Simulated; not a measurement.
The system is SrAl4 (Strontium Aluminide).

```
CELL_PARAMETERS angstrom
-2.31005 2.22120 5.54180
2.31005 -2.22120 5.54180
2.31005 2.22120 -5.54180
ATOMIC_POSITIONS crystal
Sr 0.00000 0.00000 0.00000
Al 0.60428 0.60428 0.00000
Al 0.39572 0.39572 0.00000
Al 0.25000 0.75000 0.50000
Al 0.75000 0.25000 0.50000
```

The cell isn't the ideal one: strained by +4 %.

```yaml
Program: an electronic-structure code
Task: relaxation of the atoms
Functional: PBE
Potentials_or_basis: built-in PAW
Cutoff: "420 eV (not typed: the program's choice for these potentials)"
k_mesh: 7 × 7 × 7
Occupations: fermi-dirac, width 0.05 eV
Spin: no spin polarisation
```

At the start: volume 22.75 Å³/atom.

Question: Where does the relaxation end?

Answer: Over 5 steps the energy falls by 71.1 meV/atom; space group Immm (No. 71, to 0.05 Å).

Step by step:
```csv
step,energy change (eV),largest force (eV/Å)
1,0.0000,2.7048
2,-0.3184,0.7486
3,-0.3552,0.0583
4,-0.3555,0.0027
5,-0.3555,0.0027
```

Final structure:
```yaml
crystal:
  lattice:
    - [-2.31005, 2.22120, 5.54180]
    - [2.31005, -2.22120, 5.54180]
    - [2.31005, 2.22120, -5.54180]
  atoms:
    - { symbol: Sr, position: [0.00000, 0.00000, 0.00000] }
    - { symbol: Al, position: [0.61747, 0.61747, 0.00000] }
    - { symbol: Al, position: [0.38253, 0.38253, 0.00000] }
    - { symbol: Al, position: [0.25278, 0.75278, 0.50000] }
    - { symbol: Al, position: [0.74722, 0.24722, 0.50000] }
```

Caveat: the thresholds are loose for stress.

Timing: the PBE relaxation behind this (5 atoms in its input) needed 13 s of wall time on 2 threads of Arm Neoverse V2, with a peak memory of 0.46 GiB. Launch command: `dft run input.yaml --threads 2 --pin off --max-ram 5632MiB --backend cpu --events-out ev --progress --plain --runs-dir out`. The host was shared with other jobs. The program was a development build.
